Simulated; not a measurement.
# Ge2Mo (I4/mmm): reference runs

Reference runs on Ge2Mo: the cell as given and a disturbed copy.

All numbers are computed with an electronic-structure code; they aren't measurements. Logs are shortened: lines on timing, memory, paths and dates and some standing lists are left out, and cuts for length are marked.

## 1. The structure

Symmetry: I4/mmm, No. 139, tetragonal system. Conventional cell: a = 3.320 Å, b = 3.320 Å, c = 8.186 Å, α = 90.00°, β = 90.00°, γ = 90.00°. Mo (site symmetry 4/mmm) has 10 Ge at 2.70 to 2.77 Å as nearest neighbours. Around Ge (site symmetry 4mm) lie 5 Ge at 2.65 to 2.76 Å and 5 Mo at 2.70 to 2.77 Å.

The cell comes from a database or a generator and needn't be the stable form of this composition.

## 2. Single point, PBEsol

Contents of input.yaml:

```yaml
crystal:
  lattice:
    - [-1.6600964644, 1.6600964644, 4.0931896642]
    - [1.6600964644, -1.6600964644, 4.0931896642]
    - [1.6600964644, 1.6600964644, -4.0931896642]
  atoms:
    - { symbol: Mo, position: [0.0, 0.0, 0.0] }
    - { symbol: Ge, position: [0.33832571, 0.33832571, 0.0] }
    - { symbol: Ge, position: [0.66167429, 0.66167429, 0.0] }
hamiltonian:
  xc: pbesol
  pseudopotentials: { kind: paw }
kpoints:
  mp_grid: { grid: [11, 11, 11] }
scf:
  occupations: { method: fermi_dirac, width: 0.05 }
output:
  forces: true
  stress: true
  eigenvalues: true
```

Potentials or basis: built-in PAW.

Launch:

```console
> dft run input.yaml --threads 2 --pin off --max-ram 5632MiB --backend cpu --events-out ev --progress --plain --runs-dir out
```

The program printed:

```text
Warning: RAYON_NUM_THREADS=2 ignored (pool sized by the plan → 2); use --threads N
basis.fft_grid_basis auto: the FFT boxes are laid along the combinations [[1, 0, 1], [0, 1, 1], [0, 0, 1]] of the cell's own vectors, 3.320, 3.320 and 4.719 Å long. The dense box has 24×24×32 points. Along the cell's own vectors, as sized, it would have 32×32×32, 1.78 times as many. Of the 16 symmetry operations that the crystal satisfies within crystal.symmetry.tolerance (time reversal apart; of a slab, those that keep its plane) the dense box along the cell's own vectors carries 16, and the one as laid loses 12 of those. basis.fft_grid_basis: typed keeps the cell's own vectors: state it where this run's energies or levels are differenced outside the engine with another run's, or held beside a run that keeps those vectors.
Engine: dft, aarch64-unknown-linux-gnu
Pseudopotentials: kind: paw
Pseudopotential: Mo, paw, valence charge 14, recommended cutoff 420 eV (normal), Mo.paw
Pseudopotential: Ge, paw, valence charge 14, recommended cutoff 420 eV (normal), Ge.paw
Functional definition: PBEsol
  exchange = pbesol_x
  correlation = pbesol_c
Crystal: 3 atoms, lattice volume = 45.122 Å³
Basis set: ecut = 420 eV, 897 PW (Γ), FFT grids on a1+a3, a2+a3, a3, exchange–correlation on 48×48×64 points (8 copies of the dense FFT grid, shifted against one another)
Bands: 26, of which v1, the nominal top of the filled ones, is band 21 counted from 1 (20 counted from 0)
Symmetry: 16 space group operations
Space group: I4/mmm (ITA 139), of the structure as read, at distance tolerance 3.6e-5 Å
k-points: 126 of 1331
Non-local potential: Mo, projectors of the file, l = 0: 3, l = 1: 2, l = 2: 2, l = 3: 1
Non-local potential: Ge, projectors of the file, l = 0: 2, l = 1: 2, l = 2: 3, l = 3: 1
PAW form: soft (Blöchl's): semilocal exchange-correlation on the pseudo side does not see the compensation charge
PAW frozen core: Mo, regenerated for the run's functional, and the local potential with it (the file was generated under x = pbe(κ = 0.804, μ = 0.2195149727645171), c = pbe(β = 0.06672455060314922))
PAW frozen core: Ge, regenerated for the run's functional, and the local potential with it (the file was generated under x = pbe(κ = 0.804, μ = 0.2195149727645171), c = pbe(β = 0.06672455060314922))
PAW one-centre angular grid: Mo, 590 points (default); XC on 64 Gauss nodes
PAW one-centre angular grid: Ge, 590 points (default); XC on 64 Gauss nodes
Initial density: superposition of atomic densities (neutral atoms: chi_scale 0, normalization atom), corrected by the library's trained network
Initial wavefunctions: pseudopotential atomic-orbital guess
Functional: x = pbesol(κ = 0.804, μ = 0.12345679012345678), c = pbesol(β = 0.046)
SCF iter   1: F=—  HF=-13405.183524 eV  |F-HF|=—  |Δ(HF+E_count)|=         —  Δρ=4.56e-3  dr2=6.97e-3  ethr=1.77e-3  ⟨swp⟩=5.8  Hψ=13257  notcnv=0
preconditioner: auto → Kerker (q_TF=auto, 2.696 Å⁻¹)  [metal: Δε(μ)=0.037 eV  Ē_g=22.393 eV  σ=0.050 eV  W_gap=0.18  n_scr=14 (ndim 8)  ℏωp=35.0 eV  f_vac=0.000  D(μ)=0.77/eV (n_scr^D=2)]
SCF iter   2: F=—  HF=-13405.182641 eV  |F-HF|=—  |Δ(HF+E_count)|=   8.83e-4  Δρ=1.93e-3  dr2=7.63e-4  ethr=1.66e-5  ⟨swp⟩=2.5  Hψ=6440  notcnv=0
SCF iter   3: F=—  HF=-13405.182646 eV  |F-HF|=—  |Δ(HF+E_count)|=   4.75e-6  Δρ=8.43e-4  dr2=2.15e-4  ethr=1.82e-6  ⟨swp⟩=1.9  Hψ=3471  notcnv=0
SCF iter   4: F=—  HF=-13405.182637 eV  |F-HF|=—  |Δ(HF+E_count)|=   8.82e-6  Δρ=2.21e-4  dr2=2.36e-5  ethr=5.12e-7  ⟨swp⟩=3.0  Hψ=5663  notcnv=0
SCF iter   5: F=—  HF=-13405.182616 eV  |F-HF|=—  |Δ(HF+E_count)|=   2.04e-5  Δρ=7.40e-5  dr2=1.96e-6  ethr=5.63e-8  ⟨swp⟩=2.0  Hψ=5369  notcnv=0
SCF iter   6: F=-13405.182616 eV  HF=-13405.182616 eV  |F-HF|=2.47e-8  |Δ(HF+E_count)|=   2.62e-7  Δρ=1.32e-5  dr2=6.47e-8  ethr=2.38e-10  ⟨swp⟩=4.0  Hψ=13941  notcnv=0
SCF 1 converged in 6 iterations: F = -13405.182616 eV  dr2 = 6.47e-8
SCF converged after 6 iterations
Free energy (F): -13405.182616 eV
Harris-Foulkes:  -13405.182616 eV  (|F-HF|=2.47e-8)
Internal energy: -13405.176369 eV  (E = F + TS)
E sigma→0 (E₀):  -13405.179493 eV
Entropy (-TS):   -0.006247 eV (-2.082 meV/atom)
Fermi energy:    16.882722 eV
--- Per-component energies (eV) ---
  E_band       = -178.724910
  E_kinetic    = 668.784918
  E_local      = -4661.082030  (includes V_loc(G=0)·N_el)
  E_nonlocal   = 986.378581
  E_hartree    = 1980.893137
  E_xc         = -335.141317
  E_vxc        = -361.698156  (∫ρ·V_xc dr)
  E_paw        = -7103.030839  (= ΣΔE_a)
  E_vpaw       = -772.900916  (= ΣTr[D̂ρ^β])
  E_aug_tail   = 0.000662  (compensation charges beyond the density's cutoff)
  E_ewald      = -4944.024653
  E_core_change = 2.045172  (= ΣΔE_core)
  E_smearing   = -0.006247  (= −TS)
  E_closure    = -0.000000  (closes the sum)
  Σ components = -13405.182616   (vs F -13405.182616, Δ=0.00e0)
--- Forces (eV/Å), atoms counted from 1 ---
  atom   1  Mo    -0.00000000     0.00000000     0.00000000
  atom   2  Ge     0.00000000    -0.00000000    -0.06150848
  atom   3  Ge    -0.00000000     0.00000000     0.06150848
  max |Σ_I F_I| component: 4.16e-17 eV/Å
--- Stress (GPa, compression-positive) ---
       -2.992124       0.000000       0.000000
        0.000000      -2.992124       0.000000
        0.000000      -0.000000      -0.981800
  P = ⅓ Tr σ = -2.3220 GPa (-23.220 kbar)
--- Band table (eV; the first three rows and the last of 126) ---
  k-point 0: bands = ["-43.8564", "-17.9941", "-17.9606", "-17.9606", "-7.7513", "-7.7491", "-7.7336", "-7.7043", "-7.7043", "-7.6694", "-7.6641", "-7.6641", "-7.6624", "-7.6176", "3.3663", "10.9706", "12.2564", "14.2647", "14.5772", "14.5772", "17.2910", "19.6845", "20.4949", "20.5083", "20.5083", "21.7976"]
  k-point 1: bands = ["-43.8546", "-17.9912", "-17.9740", "-17.9725", "-7.7547", "-7.7437", "-7.7353", "-7.7083", "-7.7035", "-7.6720", "-7.6677", "-7.6641", "-7.6529", "-7.6151", "3.6045", "11.1783", "11.8359", "14.1167", "14.3153", "15.2069", "16.5109", "18.7893", "19.9660", "20.5571", "20.8893", "21.0425"]
  k-point 2: bands = ["-43.8499", "-18.0084", "-18.0042", "-17.9838", "-7.7716", "-7.7340", "-7.7326", "-7.7150", "-7.6976", "-7.6761", "-7.6743", "-7.6547", "-7.6444", "-7.6067", "4.2925", "11.2356", "11.6333", "13.1206", "14.4923", "15.0321", "15.8769", "18.2043", "19.9482", "20.5314", "20.6606", "20.9010"]
  k-point 125: bands = ["-43.8552", "-18.0036", "-17.9745", "-17.9594", "-7.8118", "-7.7597", "-7.7531", "-7.7449", "-7.7448", "-7.6541", "-7.6252", "-7.6243", "-7.6193", "-7.5992", "5.2092", "6.6171", "13.8068", "14.9829", "16.0957", "16.2074", "16.4284", "16.5829", "17.8100", "20.4080", "21.4715", "24.1146"]
```

It took 6.6 s on 2 threads of Arm Neoverse N1, shared host; peak memory 0.4 GiB.

Results:

| Property | Result |
| --- | --- |
| Free energy | -13405.1826 eV |
| Pressure | -2.3 GPa |
| Largest force | 0.062 eV/Å |
| Band gap on the k mesh | none (metal or under the smearing width) |

Forces in eV/Å, atoms in the order of the input:
```
Mo   0.000  0.000  0.000
Ge   0.000  0.000 -0.062
Ge   0.000  0.000  0.062
```

Levels at points of the mesh, in eV from the Fermi level:
| k point | band 19 | band 20 | band 21 | band 22 | band 23 | band 24 |
| --- | --- | --- | --- | --- | --- | --- |
| (0.00, 0.00, 0.00) | -2.31 | -2.31 | 0.41 | 2.80 | 3.61 | 3.63 |

Caveat: the PAW data sets come from PBE, with cores solved anew for the run's functional, which leaves a small shift of forces and pressure.

## 3. Single point, PBEsol (atoms moved at random, drawn with an rms of 0.05 Å)

Edit input.yaml of step 2 so:

```diff
@@ -6,5 +6,5 @@
   atoms:
-    - { symbol: Mo, position: [0.0, 0.0, 0.0] }
-    - { symbol: Ge, position: [0.33832571, 0.33832571, 0.0] }
-    - { symbol: Ge, position: [0.66167429, 0.66167429, 0.0] }
+    - { symbol: Mo, position: [0.016343, -0.00538, 0.007671] }
+    - { symbol: Ge, position: [0.331691, 0.326002, -0.017636] }
+    - { symbol: Ge, position: [0.663636, 0.665488, 0.009985] }
 hamiltonian:
@@ -20 +20,5 @@
   eigenvalues: true
+  write_density: true
+  write_potential: true
+  elf: true
+  volumetric_format: npy
```

Potentials or basis: built-in PAW.

Launch:

```console
> dft run input.yaml --threads 2 --pin off --max-ram 5632MiB --backend cpu --events-out ev --progress --plain --runs-dir out
```

The program printed:

```text
Warning: RAYON_NUM_THREADS=2 ignored (pool sized by the plan → 2); use --threads N
[... 7 set-up lines as earlier in the session ...]
Crystal: 3 atoms, lattice volume = 45.122 Å³
Basis set: ecut = 420 eV, 897 PW (Γ), exchange–correlation on 64×64×64 points (8 copies of the dense FFT grid, shifted against one another)
Bands: 26, of which v1, the nominal top of the filled ones, is band 21 counted from 1 (20 counted from 0)
Symmetry: 1 space group operations
Space group: P1 (ITA 1), of the structure as read, at distance tolerance 3.6e-5 Å
k-points: 666 of 1331 (time reversal used)
[... 10 set-up lines as earlier in the session ...]
SCF iter   1: F=—  HF=-13405.158830 eV  |F-HF|=—  |Δ(HF+E_count)|=         —  Δρ=4.50e-3  dr2=6.91e-3  ethr=1.77e-3  ⟨swp⟩=5.9  Hψ=70357  notcnv=0
preconditioner: auto → Kerker (q_TF=auto, 2.696 Å⁻¹)  [metal: Δε(μ)=0.002 eV  Ē_g=19.620 eV  σ=0.050 eV  W_gap=0.01  n_scr=14 (ndim 8)  ℏωp=32.2 eV  f_vac=0.000  D(μ)=0.76/eV (n_scr^D=2)]
SCF iter   2: F=—  HF=-13405.157935 eV  |F-HF|=—  |Δ(HF+E_count)|=   8.94e-4  Δρ=1.91e-3  dr2=7.93e-4  ethr=1.65e-5  ⟨swp⟩=2.4  Hψ=33516  notcnv=0
SCF iter   3: F=—  HF=-13405.157934 eV  |F-HF|=—  |Δ(HF+E_count)|=   1.04e-6  Δρ=8.43e-4  dr2=2.28e-4  ethr=1.89e-6  ⟨swp⟩=1.8  Hψ=18331  notcnv=0
SCF iter   4: F=—  HF=-13405.157923 eV  |F-HF|=—  |Δ(HF+E_count)|=   1.12e-5  Δρ=2.24e-4  dr2=2.54e-5  ethr=5.44e-7  ⟨swp⟩=3.0  Hψ=29876  notcnv=0
SCF iter   5: F=—  HF=-13405.157913 eV  |F-HF|=—  |Δ(HF+E_count)|=   1.04e-5  Δρ=7.55e-5  dr2=1.96e-6  ethr=6.06e-8  ⟨swp⟩=2.0  Hψ=28427  notcnv=0
SCF iter   6: F=-13405.157913 eV  HF=-13405.157913 eV  |F-HF|=2.51e-8  |Δ(HF+E_count)|=   2.11e-7  Δρ=1.32e-5  dr2=6.55e-8  ethr=2.38e-10  ⟨swp⟩=7.0  Hψ=108291  notcnv=0
SCF 1 converged in 6 iterations: F = -13405.157913 eV  dr2 = 6.55e-8
SCF converged after 6 iterations
Free energy (F): -13405.157913 eV
Harris-Foulkes:  -13405.157913 eV  (|F-HF|=2.51e-8)
Internal energy: -13405.151853 eV  (E = F + TS)
E sigma→0 (E₀):  -13405.154883 eV
Entropy (-TS):   -0.006060 eV (-2.020 meV/atom)
Fermi energy:    16.882515 eV
--- Per-component energies (eV) ---
  E_band       = -178.835925
  E_kinetic    = 668.946632
  E_local      = -4665.231105  (includes V_loc(G=0)·N_el)
  E_nonlocal   = 986.413991
  E_hartree    = 1982.840122
  E_xc         = -335.194265
  E_vxc        = -361.766069  (∫ρ·V_xc dr)
  E_paw        = -7103.026771  (= ΣΔE_a)
  E_vpaw       = -772.885367  (= ΣTr[D̂ρ^β])
  E_aug_tail   = 0.000651  (compensation charges beyond the density's cutoff)
  E_ewald      = -4941.946280
  E_core_change = 2.045172  (= ΣΔE_core)
  E_smearing   = -0.006060  (= −TS)
  E_closure    = 0.000000  (closes the sum)
  Σ components = -13405.157913   (vs F -13405.157913, Δ=0.00e0)
--- Forces (eV/Å), atoms counted from 1 ---
  atom   1  Mo     0.12328897    -0.37080201    -0.19828454
  atom   2  Ge     0.21425452     0.32028390    -0.07409899
  atom   3  Ge    -0.33755055     0.05054036     0.27238753
  max |Σ_I F_I| component: 2.22e-5 eV/Å
--- Stress (GPa, compression-positive) ---
       -2.566685       0.014217      -0.164788
        0.014217      -2.608780       0.084995
       -0.164788       0.084995      -0.440441
  P = ⅓ Tr σ = -1.8720 GPa (-18.720 kbar)
--- Band table (eV; the first three rows and the last of 666) ---
  k-point 0: bands = ["-43.8538", "-17.9971", "-17.9615", "-17.9554", "-7.7560", "-7.7523", "-7.7403", "-7.7071", "-7.7046", "-7.6708", "-7.6687", "-7.6661", "-7.6626", "-7.6201", "3.3695", "10.9448", "12.2461", "14.2377", "14.5898", "14.5987", "17.2705", "19.6829", "20.4117", "20.5009", "20.5530", "21.6545"]
  k-point 1: bands = ["-43.8521", "-17.9976", "-17.9735", "-17.9652", "-7.7586", "-7.7471", "-7.7431", "-7.7088", "-7.7057", "-7.6747", "-7.6699", "-7.6645", "-7.6551", "-7.6177", "3.6078", "11.1491", "11.8327", "14.1266", "14.2961", "15.2207", "16.4912", "18.8036", "19.9427", "20.4866", "20.9135", "21.0653"]
  k-point 2: bands = ["-43.8474", "-18.0155", "-18.0055", "-17.9743", "-7.7750", "-7.7440", "-7.7358", "-7.7136", "-7.7021", "-7.6798", "-7.6733", "-7.6549", "-7.6468", "-7.6097", "4.2952", "11.2095", "11.6300", "13.1368", "14.4592", "15.0200", "15.9013", "18.2039", "19.9274", "20.4654", "20.6844", "20.9315"]
  k-point 665: bands = ["-43.8414", "-18.0984", "-18.0039", "-17.9668", "-7.7860", "-7.7600", "-7.7522", "-7.7271", "-7.6984", "-7.6683", "-7.6576", "-7.6341", "-7.6320", "-7.6071", "5.8137", "8.9976", "12.1008", "13.1018", "14.5659", "14.8913", "15.1823", "18.3969", "18.6825", "20.3549", "21.2191", "21.7671"]
```

Wall time 87 s (2 threads of Arm Neoverse N1, shared host); peak memory 0.92 GiB.

Results:

* Free energy: -13405.1579 eV
* Pressure: -1.9 GPa
* Largest force: 0.438 eV/Å
* Band gap on the k mesh: none (metal or under the smearing width)

Forces in eV/Å, atoms in the order of the input:
```
Mo   0.123 -0.371 -0.198
Ge   0.214  0.320 -0.074
Ge  -0.338  0.051  0.272
```

Levels at points of the mesh, in eV from the Fermi level:
```csv
k point,band 18,band 19,band 20,band 21,band 22,band 23,band 24,band 25
"(0.00, 0.00, 0.00)",-2.64,-2.29,-2.28,0.39,2.80,3.53,3.62,3.67
```

Caveat: the PAW data sets come from PBE, with cores solved anew for the run's functional, which leaves a small shift of forces and pressure.
